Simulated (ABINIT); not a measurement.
Here is an ABINIT 10.8.3 (patched build) calculation.

File run.abi:

```
# Pseudopotentials
pp_dirpath "./"
pseudos "Mo.GGA_PBE-JTH.xml, Sr.GGA_PBE-JTH.xml, O.GGA_PBE-JTH.xml"

# Structure
acell 3*1.0 Angstrom
rprim
     4.0805790000     0.0000000000     0.0000000000
     0.0000000000     4.0805790000     0.0000000000
     0.0000000000     0.0000000000     4.0805790000
ntypat 3
znucl 42 38 8
natom 5
typat 1 2 3 3 3
xred
     0.0000000000     0.0000000000     0.0000000000
     0.5000000000     0.5000000000     0.5000000000
     0.0000000000     0.0000000000     0.5000000000
     0.0000000000     0.5000000000     0.0000000000
     0.5000000000     0.0000000000     0.0000000000

# Plane-wave basis
ecut 28.0
pawecutdg 50.0

# k points
kptopt 1
ngkpt 3 3 3
nshiftk 1
shiftk 0.0 0.0 0.0

# Exchange and correlation
ixc -497498
usekden 1
pawxcdev 0

# Bands and occupations
nband 26
occopt 3
tsmear 0.00183747

# SCF cycle
nstep 100
tolvrs 1.0e-7

# Output
iomode 3
prtwf 0
prtden 0
prteig 0
prtebands 0
enunit 1
prtvol 2
```

Potentials or basis: JTH PAW PBE v2.0.

Command:

```bash
$ abinit run.abi > log 2>&1
```

Estimate the pressure.

-12.0 GPa.

Predict the band gap on the k mesh.

none (metal or under the smearing width).

Caveat: the k mesh is coarse (spacing up to 0.51 Å⁻¹), so the values aren't converged; the PAW data sets were made with another functional, which shifts forces and pressure a little.

Run time: the r2SCAN single point behind this (5 atoms in its input) took 63 s on one thread of Arm Neoverse V1. The host was shared with other jobs.
